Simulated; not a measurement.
Input and command of a plane-wave DFT calculation:

```yaml
crystal:
  lattice:
    - [-9.2578122841, -3.2070002486, -6.8276762003]
    - [-1.8515624568, 9.6210007457, 6.8276762003]
    - [9.2578122841, 3.2070002486, -6.8276762003]
  atoms:
    - { symbol: Cd, position: [0.75, 0.125, 0.375] }
    - { symbol: Sn, position: [0.5, 0.5, 0.0] }
    - { symbol: Sn, position: [0.75, 0.875, 0.125] }
    - { symbol: Sn, position: [0.5, 0.0, 0.5] }
    - { symbol: Sn, position: [0.0, 0.0, 0.0] }
    - { symbol: Sn, position: [0.75, 0.375, 0.625] }
    - { symbol: Sn, position: [0.25, 0.375, 0.125] }
    - { symbol: Sn, position: [0.5, 0.75, 0.25] }
    - { symbol: Sn, position: [0.5, 0.25, 0.75] }
    - { symbol: Sn, position: [0.0, 0.25, 0.25] }
    - { symbol: Sn, position: [0.75, 0.625, 0.875] }
    - { symbol: Sn, position: [0.25, 0.625, 0.375] }
    - { symbol: Sn, position: [0.25, 0.125, 0.875] }
    - { symbol: Sn, position: [0.0, 0.5, 0.5] }
    - { symbol: Sn, position: [0.25, 0.875, 0.625] }
    - { symbol: Sn, position: [0.0, 0.75, 0.75] }
    - { symbol: S, position: [0.7251083399, 0.3333333333, 0.3917750065] }
    - { symbol: S, position: [0.4751083399, 0.7083333333, 0.0167750065] }
    - { symbol: S, position: [0.7251083399, 0.0833333333, 0.1417750065] }
    - { symbol: S, position: [0.4751083399, 0.2083333333, 0.5167750066] }
    - { symbol: S, position: [0.9751083399, 0.2083333333, 0.0167750066] }
    - { symbol: S, position: [0.7251083399, 0.5833333333, 0.6417750066] }
    - { symbol: S, position: [0.2251083399, 0.5833333333, 0.1417750065] }
    - { symbol: S, position: [0.4751083399, 0.9583333333, 0.2667750065] }
    - { symbol: S, position: [0.4751083399, 0.4583333333, 0.7667750066] }
    - { symbol: S, position: [0.9751083399, 0.4583333333, 0.2667750065] }
    - { symbol: S, position: [0.7251083399, 0.8333333333, 0.8917750066] }
    - { symbol: S, position: [0.2251083399, 0.8333333333, 0.3917750065] }
    - { symbol: S, position: [0.2251083399, 0.3333333333, 0.8917750066] }
    - { symbol: S, position: [0.9751083399, 0.7083333333, 0.5167750066] }
    - { symbol: S, position: [0.2251083399, 0.0833333333, 0.6417750066] }
    - { symbol: S, position: [0.9751083399, 0.9583333333, 0.7667750066] }
    - { symbol: S, position: [0.2748916601, 0.1666666667, 0.1082249934] }
    - { symbol: S, position: [0.0248916601, 0.5416666667, 0.7332249934] }
    - { symbol: S, position: [0.2748916601, 0.9166666667, 0.8582249934] }
    - { symbol: S, position: [0.0248916601, 0.0416666667, 0.2332249934] }
    - { symbol: S, position: [0.5248916601, 0.0416666667, 0.7332249934] }
    - { symbol: S, position: [0.2748916601, 0.4166666667, 0.3582249934] }
    - { symbol: S, position: [0.7748916601, 0.4166666667, 0.8582249934] }
    - { symbol: S, position: [0.0248916601, 0.7916666667, 0.9832249934] }
    - { symbol: S, position: [0.0248916601, 0.2916666667, 0.4832249934] }
    - { symbol: S, position: [0.5248916601, 0.2916666667, 0.9832249934] }
    - { symbol: S, position: [0.2748916601, 0.6666666667, 0.6082249934] }
    - { symbol: S, position: [0.7748916601, 0.6666666667, 0.1082249934] }
    - { symbol: S, position: [0.7748916601, 0.1666666667, 0.6082249934] }
    - { symbol: S, position: [0.5248916601, 0.5416666667, 0.2332249934] }
    - { symbol: S, position: [0.7748916601, 0.9166666667, 0.3582249934] }
    - { symbol: S, position: [0.5248916601, 0.7916666667, 0.4832249934] }
  host:
    lattice:
      - [3.7031249136, 0.0, 0.0]
      - [-1.8515624568, 3.2070002486, 0.0]
      - [0.0, 0.0, 6.8276762003]
    atoms:
      - { symbol: Sn, position: [0.0, 0.0, 0.0] }
      - { symbol: S, position: [0.3333333333, 0.6666666667, 0.2164499869] }
      - { symbol: S, position: [0.6666666667, 0.3333333333, 0.7835500131] }
basis:
  ecutwfc: 420
  xc_grid: 2
kpoints:
  mp_grid: { grid: [2, 2, 2], shift: [0.5, 0.5, 0.5] }
hamiltonian:
  xc: pbe
scf:
  occupations: { method: gaussian, width: 0.01 }
output:
  forces: true
  stress: false
  eigenvalues: true
  charged_corrections:
    defect_position: [0.75, 0.125, 0.375]
    epsilon: [[16.6789, 0.0, 0.0], [0.0, 16.6789, 0.0], [0.0, 0.0, 3.6595]]
  write_density: true
  write_potential: true
  elf: true
  volumetric_format: npy
relax:
  adjacent_minimum: "off"
  f_tol: 0.025
  max_steps: 45
```

```bash
dft run input.yaml --threads 4 --pin off --max-ram 10240MiB --backend cpu --events-out ev --progress --plain --runs-dir out
```

Processor: Arm Neoverse V2, 4 threads, on a host shared with other jobs.

Problem. Estimate time, memory and problem size.

Solution. About 4.5 min on 4 threads of Arm Neoverse V2, on a shared host, peak memory 6.1 GiB. It solves 259 bands at 4 k points (the mesh reduced by symmetry) with about 25367 plane waves, in 88 SCF iterations over 5 ionic steps.
